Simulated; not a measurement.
ZnPt, DFT, LDA, PAW with the program's default frozen-core files, scalar-relativistic, run on 1 thread of Arm Neoverse V1 on a shared host.

The cell is COD entry 1522602, as deposited and not checked against the literature; nothing was relaxed.

Command: `dft run input.yaml --threads 1 --pin off --max-ram 2048MiB --backend cpu --events-out ev --progress --plain --runs-dir out`

```yaml
crystal:
  lattice:
    - [2.864, 0.0, 0.0]
    - [0.0, 2.864, 0.0]
    - [0.0, 0.0, 3.51]
  atoms:
    - { symbol: Zn, position: [0.5, 0.5, 0.5] }
    - { symbol: Pt, position: [0.0, 0.0, 0.0] }
kpoints:
  mp_grid: { grid: [11, 11, 9] }
  band_path:
    path:
      - [0.0, 0.0, 0.0]
      - [0.0, 0.5, 0.0]
      - [0.5, 0.5, 0.0]
      - [0.0, 0.0, 0.0]
      - [0.0, 0.0, 0.5]
      - [0.0, 0.5, 0.5]
      - [0.5, 0.5, 0.5]
      - [0.0, 0.0, 0.5]
      - [0.0, 0.5, 0.0]
    npoints: 5
scf:
  occupations: { method: fermi_dirac, width: 0.05 }
hamiltonian:
  xc: lda
  pseudopotentials: { kind: paw }
output:
  forces: true
  stress: true
  eigenvalues: true
  efg: { contact_densities: true }
```

Question: How large is the problem that the program sets up?

Answer: 105 irreducible k-points, 559 plane waves at Γ, 19 bands.

Question: Estimate the wall time and the peak memory.

Answer: 6 s of wall time for 6 SCF iterations, with a peak of 0.39 GiB. Times on shared machines scatter by tens of per cent.

Question: And the same cell and mesh by all-electron LAPW, asked for forces, stress, eigenvalues and the same band path, on the same hardware?

Answer: 50 s, peak memory 0.62 GiB.
